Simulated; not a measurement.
Input and command of a plane-wave DFT calculation:

```yaml
crystal:
  lattice:
    - [5.0596778151, 0.0, 0.0]
    - [-2.5298389075, 4.3818095228, 0.0]
    - [0.0, 0.0, 5.5410855823]
  atoms:
    - { symbol: Si, position: [0.0, 0.4841031687, 0.3333333333] }
    - { symbol: Si, position: [0.5158968313, 0.5158968313, 0.6666666667] }
    - { symbol: Si, position: [0.4841031687, 0.0, 0.0] }
    - { symbol: O, position: [0.5834989535, 0.8253421727, 0.806042911] }
    - { symbol: O, position: [0.8253421727, 0.5834989535, 0.5272904224] }
    - { symbol: O, position: [0.7581567808, 0.1746578273, 0.193957089] }
    - { symbol: O, position: [0.4165010465, 0.2418432192, 0.8606237557] }
    - { symbol: O, position: [0.2418432192, 0.4165010465, 0.4727095776] }
    - { symbol: O, position: [0.1746578273, 0.7581567808, 0.1393762443] }
basis:
  ecutwfc: 500
kpoints:
  mp_grid: { grid: [6, 6, 4] }
hamiltonian:
  xc: r2scan
scf:
  occupations: { method: gaussian, width: 0.05 }
output:
  forces: true
  stress: true
  eigenvalues: true
```

```bash
dft run input.yaml --threads 2 --pin off --max-ram 5120MiB --backend cpu --events-out ev --progress --plain --runs-dir out
```

Processor: Intel(R) Xeon(R) 6975P-C (Granite Rapids), 2 threads, on a host shared with other jobs.

**Question.** Estimate time, memory and problem size.

**Answer.** About 4.5 s on 2 threads of Intel(R) Xeon(R) 6975P-C (Granite Rapids), with other jobs on the host, peak memory 0.68 GiB. It solves 33 bands at 24 k points (the mesh reduced by the symmetry that the task leaves, which can be less than the crystal's) with about 3147 plane waves, in 8 SCF iterations.
